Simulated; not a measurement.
# SrClF: levels and charges under dearer methods

A database entry relaxed whole under PBEsol at zero pressure (P4/nmm, No. 129):

```
CELL_PARAMETERS angstrom
4.08646 0.00000 0.00000
0.00000 4.08646 0.00000
0.00000 0.00000 6.90948
ATOMIC_POSITIONS crystal
Sr 0.50000 0.00000 0.20132
Sr 0.00000 0.50000 0.79868
Cl 0.50000 0.00000 0.64358
Cl 0.00000 0.50000 0.35642
F 0.00000 0.00000 0.00000
F 0.50000 0.50000 0.00000
```

Its volume is 19.23 Å³ an atom, -2.6 % against the entry's 19.74, a cell as deposited in COD (1974).

Single points on this cell with plane-wave PAW DFT (hybrids 420 eV; fermi-dirac occupations of width 0.020 eV; no moments): HSE06 on a 6×6×4 Γ-centred mesh; PBE0 on a 6×6×4 Γ-centred mesh. A PBEsol run on the same cell placed the band edges, to judge whether these meshes hold them.

How do gap, pressure and charges move from level to level?

The runs give:

```csv
level,"gap (eV), or kind",pressure (GPa),Bader charge of Sr (e),Bader charge of Cl (e),Bader charge of F (e)
HSE06,7.31,2.2,+1.68,-0.82,-0.86
PBE0,8.05,2.1,+1.69,-0.82,-0.87
```

PBE0 keeps its exact exchange at long range, where HSE06 screens it, and its gap is wider by 0.74 eV on their common mesh.

Caveats: the relaxation kept the start's symmetry; HSE06 is read on its mesh and at the zone's corners, PBE0 on its mesh alone; hybrid pressures are good to a few tenths of a GPa; pressure is positive in compression.

Cost: 4 timed runs behind this (inputs of 6 atoms) took 16 s to 3.4 min of wall time each, on 2 threads of Intel Xeon Platinum 8375C (Ice Lake). Launch command: `dft run input.yaml --threads 2 --pin off --max-ram 5632MiB --backend cpu --events-out ev --progress --plain --runs-dir out`. The hosts were shared with other jobs. The program was a development build.
